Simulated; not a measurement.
Write the native input for the program that does the following.

* Task: relaxation of cell and atoms
* Functional: RPBE
* Potentials or basis: built-in PAW
* Cutoff: 420 eV (not typed: the program's choice for these potentials)
* k mesh: 8 × 8 × 4
* Occupations: fermi-dirac, width 0.05 eV
* Spin: no spin polarisation

The system is ZrSiS.

```
CELL_PARAMETERS angstrom
3.54400 0.00000 0.00000
0.00000 3.54400 0.00000
0.00000 0.00000 8.05500
ATOMIC_POSITIONS crystal
Zr 0.50000 0.00000 0.72750
Zr 0.00000 0.50000 0.27250
S 0.50000 0.00000 0.37800
S 0.00000 0.50000 0.62200
Si 0.50000 0.50000 0.00000
Si 0.00000 0.00000 0.00000
```

One way to write it, as run:

input.yaml

```yaml
crystal:
  lattice:
    - [3.544, 0.0, 0.0]
    - [0.0, 3.544, 0.0]
    - [0.0, 0.0, 8.055]
  atoms:
    - { symbol: Zr, position: [0.5, 0.0, 0.7275] }
    - { symbol: Zr, position: [0.0, 0.5, 0.2725] }
    - { symbol: S, position: [0.5, 0.0, 0.378] }
    - { symbol: S, position: [0.0, 0.5, 0.622] }
    - { symbol: Si, position: [0.5, 0.5, 0.0] }
    - { symbol: Si, position: [0.0, 0.0, 0.0] }
hamiltonian:
  xc: rpbe
  pseudopotentials: { kind: paw }
kpoints:
  mp_grid: { grid: [8, 8, 4] }
scf:
  occupations: { method: fermi_dirac, width: 0.05 }
output:
  forces: true
  stress: true
relax:
  f_tol: 0.01
  max_steps: 40
  cell: { stress_tol: 0.05 }
```

Potentials or basis: built-in PAW.

Launch:

```sh
$ dft run input.yaml --threads 2 --pin off --max-ram 5632MiB --backend cpu --events-out ev --progress --plain --runs-dir out
```

Results of the run:

The relaxed volume is 17.48 Å³/atom. The relaxed cell is a = 3.571 Å, b = 3.571 Å, c = 8.227 Å, α = 90.00°, β = 90.00°, γ = 90.00°, the space group after relaxing (to 0.05 Å) is P4/nmm (No. 129) and the energy gained by relaxing is 10.2 meV/atom. The ionic steps are 6. The pressure after relaxing is 0.0 GPa and the largest force after relaxing is 0.004 eV/Å.

Caveat: the plane-wave basis is chosen anew once the cell has moved, so the energies of steps on either side of that aren't comparable; the PAW data sets come from PBE, with cores solved anew for the run's functional, which leaves a small shift of forces and pressure.

Wall time 10 s on 2 threads of Intel(R) Xeon(R) 6975P-C (Granite Rapids) (shared host), peak memory 0.53 GiB.
